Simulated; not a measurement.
GaP, space group P6_3mc: an equation of state with a fit, run with an electronic-structure code through its Python package.

The script, `gap.py`:
```python
# -*- coding: utf-8 -*-
"""Bulk modulus of GaP from an E(V) curve."""

import warnings

import dft as az
from ase.eos import EquationOfState
from ase.units import GPa
import numpy as np

VECTORS = np.array([
    [3.841719, 0.0, 0.0],
    [-1.920859, 3.327026, 0.0],
    [0.0, 0.0, 6.332933],
])
SITES = [
    ("Ga", (2 / 3, 1 / 3, 0.500054)),
    ("Ga", (1 / 3, 2 / 3, 5.4e-05)),
    ("P", (2 / 3, 1 / 3, 0.873946)),
    ("P", (1 / 3, 2 / 3, 0.373946)),
]


def crystal_on(cell):
    crystal = az.Crystal(lattice=az.Lattice.of(cell))
    for symbol, position in SITES:
        crystal = crystal.atom(symbol, position)
    return crystal

warnings.simplefilter("ignore", az.DeckWarning)

# uniform scaling of the cell
volumes, energies = [], []
for scale in np.linspace(0.92, 1.08, 7):
    cell = VECTORS * scale ** (1 / 3)
    base = (
        crystal_on(cell).calculation()
        .functional("r2scan")
        .occupations(az.OccupationsMethod.FIXED)  # whole-number filling, right only where there is a gap
        .basis(600)
        .kpoints(6, 6, 4)  # the mesh must be finer for metals
    )
    data = base.run().report
    volumes.append(abs(np.linalg.det(cell)) / len(SITES))
    energies.append(data["free_energy_ev"] / len(SITES))
    print(f"V = {volumes[-1]:8.4f} A^3/atom  F = {energies[-1]:.5f} eV/atom")

eos = EquationOfState(volumes, energies, eos="birchmurnaghan")
v0, e0, bulk = eos.fit()
print(f"V0 = {v0:.4f} A^3/atom, E0 = {e0:.5f} eV/atom, B = {bulk / GPa:.1f} GPa")
```

From its runs, with one value withheld:

| V (Å³/atom) | F less the lowest row shown (meV/atom) |
| --- | --- |
| 18.617 | ? |
| 19.157 | 18.07 |
| 19.696 | 4.47 |
| 20.236 | 0.00 |
| 20.776 | 3.45 |
| 21.315 | 13.75 |
| 21.855 | 29.98 |

What is the missing energy at 18.617 Å³ an atom?

A third-order Birch-Murnaghan fit, E = E0 + (9 V0 B0 / 16) [(t - 1)³ B' + (t - 1)² (6 - 4t)] with t = (V0/V)^(2/3), through the 6 rows shown gives V0 = 20.258 Å³, B0 = 87.5 GPa, B' = 4.41 and E0 = 0.00 meV. At V = 18.617 Å³, t = 1.05792, and the fit extrapolates to 42.26 meV. The run gave 42.22 meV, a miss of 0.04 meV.

Notes:
- Shape and fractional positions are held along the curve, so the bulk modulus is an upper value where they are free to relax, by a factor of two or more in layered or hydrogen-bonded cells.
- The structure comes from a database of computed cells and needn't be a stable or known phase.
- Finished in 64 s on 1 thread of Arm Neoverse V1, on a shared host, peak memory 0.56 GiB.
